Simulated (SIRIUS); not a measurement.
Wanted: the native input for a SIRIUS 7.12.0 run.

```yaml
Task: single point
Functional: PBE
Potentials_or_basis: all-electron FP-LAPW
Cutoff: 198 eV
Basis: apw+lo standard
k_mesh: 9 × 9 × 3
Occupations: fermi-dirac, width 0.05 eV
Spin: no spin polarisation
Muffin_tin_radii: S 2.09, Ta 2.41 bohr
Basis_cutoff_gk_cutoff: 3.82 1/bohr
Cutoff_of_density_and_potential_pw_cutoff: 20 1/bohr
lmax_of_the_basis: 11
lmax_of_density_and_potential: 8
Valence_relativity: iora
Core_states: S 1s, Ta 1s2s2p3s3p3d4s4p4d
Local_orbitals_radial_functions: S 12, Ta 17
Reference_energy_of_the_basis: 0.23 Ha
Smallest_sphere_radius_times_basis_cutoff: 7.98
Start_of_the_SCF: LDA density
```

Crystal: TaS2.

```
Ta S
1.0
     3.33852    0.00000    0.00000
    -1.66926    2.89124    0.00000
     0.00000    0.00000   12.55107
Ta S
2 4
Direct
  0.00000 0.00000 0.75000
  0.00000 0.00000 0.25000
  0.33333 0.66667 0.37347
  0.66667 0.33333 0.87347
  0.66667 0.33333 0.62653
  0.33333 0.66667 0.12653
```

The cell is a database's computed one.

These files were run (other wordings do the same):

sirius.json

```json
{
  "control": {
    "processing_unit": "cpu",
    "std_evp_solver_name": "lapack",
    "gen_evp_solver_name": "lapack",
    "verbosity": 2,
    "print_forces": true,
    "ortho_rf": true,
    "use_second_variation": true,
    "rmt_max": 3.0,
    "num_bands_to_print": 24,
    "save_wf": true
  },
  "parameters": {
    "electronic_structure_method": "full_potential_lapwlo",
    "xc_functionals": ["XC_GGA_X_PBE", "XC_GGA_C_PBE"],
    "core_relativity": "dirac",
    "valence_relativity": "iora",
    "num_fv_states": 70,
    "smearing": "fermi_dirac",
    "smearing_width": 0.0018374661,
    "pw_cutoff": 20,
    "gk_cutoff": 3.82,
    "lmax_apw": 11,
    "lmax_rho": 8,
    "lmax_pot": 8,
    "num_mag_dims": 0,
    "auto_rmt": 0,
    "ngridk": [9, 9, 3],
    "shiftk": [0, 0, 0],
    "num_dft_iter": 80,
    "energy_tol": 1e-07,
    "density_tol": 1e-05,
    "use_symmetry": true
  },
  "settings": {"tol_ne": 1e-10},
  "iterative_solver": {"type": "exact"},
  "mixer": {"type": "anderson", "beta": 0.5, "max_history": 8},
  "unit_cell": {
    "lattice_vectors": [[6.3088888683, 0.0, 0.0], [-3.1544444341, 5.4636580295, 0.0], [0.0, 0.0, 23.7180914662]],
    "atom_types": ["S", "Ta"],
    "atom_files": {"S": "S.json", "Ta": "Ta.json"},
    "atoms": {
      "S": [
        [0.3333333333, 0.6666666667, 0.37346722],
        [0.6666666667, 0.3333333333, 0.87346722],
        [0.6666666667, 0.3333333333, 0.62653278],
        [0.3333333333, 0.6666666667, 0.12653278]
      ],
      "Ta": [[0.0, 0.0, 0.75], [0.0, 0.0, 0.25]]
    }
  }
}
```

S.json

```json
{
  "name": "sulphur",
  "symbol": "S",
  "number": 16,
  "mass": 32.065,
  "rmin": 1e-06,
  "rmt": 2.09,
  "nrmt": 800,
  "rinf": 13.52,
  "core": "1s",
  "valence": [
    {"basis": [{"enu": 0.03, "dme": 0, "n": 0, "auto": 0}, {"enu": 0.03, "dme": 1, "n": 0, "auto": 0}]},
    {"l": 0, "n": 1, "basis": [{"enu": -0.0066, "dme": 0, "n": 0, "auto": 0}]},
    {"l": 1, "n": 2, "basis": [{"enu": 0.13, "dme": 0, "n": 0, "auto": 0}]},
    {"l": 2, "n": 3, "basis": [{"enu": 0.13, "dme": 0, "n": 0, "auto": 0}]},
    {"l": 3, "n": 4, "basis": [{"enu": 0.13, "dme": 0, "n": 0, "auto": 0}]}
  ],
  "lo": [
    {
      "l": 0,
      "basis": [{"enu": -0.0066, "dme": 0, "n": 0, "auto": 0}, {"enu": -0.0066, "dme": 1, "n": 0, "auto": 0}]
    },
    {
      "l": 0,
      "basis": [{"enu": -0.0066, "dme": 1, "n": 0, "auto": 0}, {"enu": -0.0066, "dme": 2, "n": 0, "auto": 0}]
    },
    {
      "l": 0,
      "basis": [{"enu": -7.3463, "dme": 0, "n": 2, "auto": 1}, {"enu": -7.3463, "dme": 1, "n": 2, "auto": 1}]
    },
    {
      "l": 0,
      "basis": [{"enu": -0.0066, "dme": 0, "n": 0, "auto": 0}, {"enu": 2.7406, "dme": 0, "n": 0, "auto": 0}]
    },
    {"l": 1, "basis": [{"enu": 0.13, "dme": 0, "n": 0, "auto": 0}, {"enu": 0.13, "dme": 1, "n": 0, "auto": 0}]},
    {
      "l": 1,
      "basis": [{"enu": -5.3582, "dme": 0, "n": 2, "auto": 1}, {"enu": -5.3582, "dme": 1, "n": 2, "auto": 1}]
    },
    {
      "l": 1,
      "basis": [{"enu": -5.3582, "dme": 1, "n": 2, "auto": 1}, {"enu": 0.13, "dme": 0, "n": 0, "auto": 0}]
    },
    {"l": 1, "basis": [{"enu": 0.13, "dme": 0, "n": 0, "auto": 0}, {"enu": 4.3424, "dme": 0, "n": 0, "auto": 0}]},
    {"l": 2, "basis": [{"enu": 0.13, "dme": 0, "n": 0, "auto": 0}, {"enu": 0.13, "dme": 1, "n": 0, "auto": 0}]},
    {"l": 2, "basis": [{"enu": 0.13, "dme": 1, "n": 0, "auto": 0}, {"enu": 0.13, "dme": 2, "n": 0, "auto": 0}]},
    {"l": 2, "basis": [{"enu": 0.13, "dme": 0, "n": 0, "auto": 0}, {"enu": 3.7013, "dme": 0, "n": 0, "auto": 0}]},
    {"l": 3, "basis": [{"enu": 0.13, "dme": 0, "n": 0, "auto": 0}, {"enu": 0.13, "dme": 1, "n": 0, "auto": 0}]}
  ],
  "free_atom": [... radial grid and density of the free atom, the start of the SCF ...]
}
```

Ta.json

```json
{
  "name": "tantalum",
  "symbol": "Ta",
  "number": 73,
  "mass": 180.94788,
  "rmin": 1e-06,
  "rmt": 2.41,
  "nrmt": 800,
  "rinf": 15.8,
  "core": "1s2s2p3s3p3d4s4p4d",
  "valence": [
    {"basis": [{"enu": 0.03, "dme": 0, "n": 0, "auto": 0}, {"enu": 0.03, "dme": 1, "n": 0, "auto": 0}]},
    {"l": 0, "n": 1, "basis": [{"enu": 0.13, "dme": 0, "n": 0, "auto": 0}]},
    {"l": 1, "n": 2, "basis": [{"enu": 0.13, "dme": 0, "n": 0, "auto": 0}]},
    {"l": 2, "n": 3, "basis": [{"enu": 0.13, "dme": 0, "n": 0, "auto": 0}]},
    {"l": 3, "n": 4, "basis": [{"enu": 0.13, "dme": 0, "n": 0, "auto": 0}]},
    {"l": 4, "n": 5, "basis": [{"enu": 0.13, "dme": 0, "n": 0, "auto": 0}]}
  ],
  "lo": [
    {"l": 0, "basis": [{"enu": 0.13, "dme": 0, "n": 0, "auto": 0}, {"enu": 0.13, "dme": 1, "n": 0, "auto": 0}]},
    {
      "l": 0,
      "basis": [{"enu": -2.4072, "dme": 0, "n": 5, "auto": 1}, {"enu": -2.4072, "dme": 1, "n": 5, "auto": 1}]
    },
    {
      "l": 0,
      "basis": [{"enu": -2.4072, "dme": 1, "n": 5, "auto": 1}, {"enu": 0.13, "dme": 0, "n": 0, "auto": 0}]
    },
    {"l": 0, "basis": [{"enu": 0.13, "dme": 0, "n": 0, "auto": 0}, {"enu": 2.8848, "dme": 0, "n": 0, "auto": 0}]},
    {"l": 1, "basis": [{"enu": 0.13, "dme": 0, "n": 0, "auto": 0}, {"enu": 0.13, "dme": 1, "n": 0, "auto": 0}]},
    {
      "l": 1,
      "basis": [{"enu": -1.1803, "dme": 0, "n": 5, "auto": 1}, {"enu": -1.1803, "dme": 1, "n": 5, "auto": 1}]
    },
    {
      "l": 1,
      "basis": [{"enu": -1.1803, "dme": 1, "n": 5, "auto": 1}, {"enu": 0.13, "dme": 0, "n": 0, "auto": 0}]
    },
    {"l": 1, "basis": [{"enu": 0.13, "dme": 0, "n": 0, "auto": 0}, {"enu": 3.298, "dme": 0, "n": 0, "auto": 0}]},
    {"l": 2, "basis": [{"enu": 0.13, "dme": 0, "n": 0, "auto": 0}, {"enu": 0.13, "dme": 1, "n": 0, "auto": 0}]},
    {"l": 2, "basis": [{"enu": 0.13, "dme": 1, "n": 0, "auto": 0}, {"enu": 0.13, "dme": 2, "n": 0, "auto": 0}]},
    {"l": 2, "basis": [{"enu": 0.13, "dme": 0, "n": 0, "auto": 0}, {"enu": 2.8159, "dme": 0, "n": 0, "auto": 0}]},
    {"l": 3, "basis": [{"enu": 0.13, "dme": 0, "n": 0, "auto": 0}, {"enu": 0.13, "dme": 1, "n": 0, "auto": 0}]},
    {
      "l": 3,
      "basis": [{"enu": -0.6547, "dme": 0, "n": 4, "auto": 1}, {"enu": -0.6547, "dme": 1, "n": 4, "auto": 1}]
    },
    {
      "l": 3,
      "basis": [{"enu": -0.6547, "dme": 1, "n": 4, "auto": 1}, {"enu": 0.13, "dme": 0, "n": 0, "auto": 0}]
    },
    {"l": 3, "basis": [{"enu": 0.13, "dme": 0, "n": 0, "auto": 0}, {"enu": 4.1244, "dme": 0, "n": 0, "auto": 0}]},
    {"l": 4, "basis": [{"enu": 0.13, "dme": 0, "n": 0, "auto": 0}, {"enu": 0.13, "dme": 1, "n": 0, "auto": 0}]},
    {"l": 4, "basis": [{"enu": 0.13, "dme": 0, "n": 0, "auto": 0}, {"enu": 3.4357, "dme": 0, "n": 0, "auto": 0}]}
  ],
  "free_atom": [... radial grid and density of the free atom, the start of the SCF ...]
}
```

sirius_start.json

```json
{
  "control": {
    "processing_unit": "cpu",
    "std_evp_solver_name": "lapack",
    "gen_evp_solver_name": "lapack",
    "verbosity": 1,
    "print_forces": false,
    "ortho_rf": true,
    "use_second_variation": true,
    "rmt_max": 3.0,
    "num_bands_to_print": 24,
    "save_wf": false
  },
  "parameters": {
    "electronic_structure_method": "full_potential_lapwlo",
    "xc_functionals": ["XC_LDA_X", "XC_LDA_C_PW"],
    "core_relativity": "dirac",
    "valence_relativity": "iora",
    "num_fv_states": 70,
    "smearing": "fermi_dirac",
    "smearing_width": 0.0055123983,
    "pw_cutoff": 20,
    "gk_cutoff": 3.05,
    "lmax_apw": 11,
    "lmax_rho": 8,
    "lmax_pot": 8,
    "num_mag_dims": 0,
    "auto_rmt": 0,
    "ngridk": [4, 4, 1],
    "shiftk": [0, 0, 0],
    "num_dft_iter": 30,
    "energy_tol": 0.01,
    "density_tol": 0.05,
    "use_symmetry": true
  },
  "settings": {"tol_ne": 1e-10},
  "iterative_solver": {"type": "exact"},
  "mixer": {"type": "anderson", "beta": 0.5, "max_history": 8},
  "unit_cell": {
    "lattice_vectors": [[6.3088888683, 0.0, 0.0], [-3.1544444341, 5.4636580295, 0.0], [0.0, 0.0, 23.7180914662]],
    "atom_types": ["S", "Ta"],
    "atom_files": {"S": "S.json", "Ta": "Ta.json"},
    "atoms": {
      "S": [
        [0.3333333333, 0.6666666667, 0.37346722],
        [0.6666666667, 0.3333333333, 0.87346722],
        [0.6666666667, 0.3333333333, 0.62653278],
        [0.3333333333, 0.6666666667, 0.12653278]
      ],
      "Ta": [[0.0, 0.0, 0.75], [0.0, 0.0, 0.25]]
    }
  }
}
```

Potentials or basis: all-electron FP-LAPW, apw+lo standard.

Run with:

```bash
$ OMP_NUM_THREADS=1 sirius.scf --input=sirius_start.json --output=start.json
$ OMP_NUM_THREADS=1 sirius.scf --input=sirius.json --output=output.json --task=1
```

It gave:

The largest force is 0.190 eV/Å, the band gap on the k mesh is none (metal or under the smearing width) and the all electrons inside the program's atomic spheres are Ta 70.49; S 14.25 (radii S 2.09, Ta 2.41 bohr).

Run time: 13 min on 1 thread of Arm Neoverse V2 (shared host), peak memory 1.2 GiB.
